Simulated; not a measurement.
# Property card for Ni$_{3}$Se$_{2}$

The calculation used DFT PBEsol, scalar-relativistic, plane waves, PAW.

Cutoff 420 eV; k points 12×12×12 on the computed 5-atom cell (Γ-centred); Gaussian smearing, width 0.10 eV; no spin polarisation.

The structure is relaxed at this level of theory with its symmetry kept. Whether it is the stable form of this composition wasn't checked.

Symmetry: R32, No. 155, trigonal system. The conventional cell has a = 5.936 Å, b = 5.936 Å, c = 7.124 Å, α = 90.00°, β = 90.00°, γ = 120.00°. Around Ni (site symmetry 2) lie 4 Se at 2.34 to 2.36 Å and 4 Ni at 2.53 to 2.54 Å. Se (site symmetry 3) is surrounded by 6 Ni at 2.34 to 2.36 Å.

| Property | Result |
| --- | --- |
| Volume per atom | 97.8 bohr³ |
| Formation energy from the elements' standard states (uncorrected) | -0.305 eV/atom |
| Kohn–Sham band gap | none (metal) |
| Density of states at the Fermi level | 1.98 states/eV per cell |
| Löwdin character within 0.5 eV of the Fermi level | Ni 3d 67 %, Se 4p 25 %, unprojected 4 % |
| Bader charges (e) | Ni (3 in the cell) 0.20, Se (2 in the cell) -0.30 |

A ferromagnetic start lost its moments in a first run, so spin was left out; other magnetic orders weren't tried.

Cost: 1 run of about 6.1 core-minutes, on Arm Neoverse V2 (shared hosts).